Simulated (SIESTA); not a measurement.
The system is BeSe.

```
Se Be
1.0
     0.00000    2.53500    2.53500
     2.53500    0.00000    2.53500
     2.53500    2.53500    0.00000
Se Be
1 1
Direct
  0.75000 0.75000 0.75000
  0.00000 0.00000 0.00000
```

Base run:

| Property | Result |
| --- | --- |
| Program | SIESTA 5.4.2 |
| Functional | PBEsol |
| Potentials or basis | PseudoDojo 0.4 standard (PBEsol files) |
| Basis | DZP (energy shift 0.003 Ry; two zetas on semicore shells) |
| Grid cutoff | 800 Ry |
| Energy shift | 0.003 Ry |
| k mesh | 9 × 9 × 9 |
| Occupations | fermi-dirac, width 0.05 eV |
| Spin | no spin polarisation |

Its results: band gap on the k mesh 2.72 eV, indirect (least direct gap 4.97 eV); pressure 3.6 GPa.

Q: The run is repeated on the same cell with these changes: functional from PBEsol to LDA; potentials or basis from PseudoDojo 0.4 standard (PBEsol files) to PseudoDojo 0.4 standard (LDA files). What comes out?

A: Band gap on the k mesh 2.74 eV, indirect (least direct gap 4.93 eV); pressure 1.5 GPa.

Caveats: short orbitals over semicore shells can move pressures by several GPa; the basis of atomic orbitals isn't converged, which shifts pressures, moduli and gaps; an odd mesh through Γ misses points on the zone boundary, where band edges often lie (some runs).

Wall times with 2 atoms in the input: PBEsol single point, 34 s on one thread of Arm Neoverse V1; LDA band structure, 66 s on one thread of Intel Xeon at 2.5 GHz (Skylake/Cascade Lake). Launch command of the longer: `siesta BeSe.fdf > BeSe.out 2>&1`. This isn't a like-for-like benchmark. The hosts were shared with other jobs, which can slow a run.
